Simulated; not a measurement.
All numbers below come from DFT PBE, scalar-relativistic, plane waves, PAW. All cells share a 420 eV cutoff and Γ-centred k meshes spaced at most about 0.3 Å⁻¹ (about 0.25 or finer for metals, 2π included). No spin polarisation.

Temperature and zero-point effects are left out.

Compare these two cells of LaSiRu, each relaxed at this level.

A.

```
La Si Ru
1.0
     4.14625    0.00000    0.00000
    -2.07312    3.59076    0.00000
     0.00000    0.00000    4.40807
La Si Ru
1 1 1
Direct
  0.66667 0.33333 0.00000
  0.33333 0.66667 0.50000
  0.00000 0.00000 0.50000
```

B.

```
La Si Ru
1.0
     4.13569    0.00000    0.00000
    -2.06785    3.58162    0.00000
     0.00000    0.00000    8.79799
La Si Ru
2 2 2
Direct
  0.00000 0.00000 0.00000
  0.00000 0.00000 0.50000
  0.33333 0.66667 0.75000
  0.66667 0.33333 0.25000
  0.33333 0.66667 0.25000
  0.66667 0.33333 0.75000
```

Problem. Which would you expect to be lower, and how large is the difference?

Solution. B is lower, by 52 meV/atom. A has space group P-6m2 (No. 187), 21.9 Å³/atom and no gap on its mesh; B has space group P6_3/mmc (No. 194), 21.7 Å³/atom and no gap. In A, around La lie 6 Si at 3.25 Å, 6 Ru at 3.25 Å, 6 La at 4.15 Å and 2 La at 4.41 Å; Si is surrounded by 3 Ru at 2.39 Å and 6 La at 3.25 Å; Ru is surrounded by 3 Si at 2.39 Å and 6 La at 3.25 Å. In B, around La lie 6 Ru at 3.25 Å, 6 Si at 3.25 Å, 6 La at 4.14 Å and 2 La at 4.40 Å; Si is surrounded by 3 Ru at 2.39 Å and 6 La at 3.25 Å; Ru is surrounded by 3 Si at 2.39 Å and 6 La at 3.25 Å. Both come from invented guesses. Shaken at random and relaxed again, A came back. The lowest form computed isn't among them: it has space group P4/nmm (No. 129), 21.7 Å³/atom, is reached from a Materials Project cell and lies 141 meV/atom below the best shown.

Cells without such a test can be saddle points. Some types were kept out of the candidates beforehand, so the set may lack a known form.
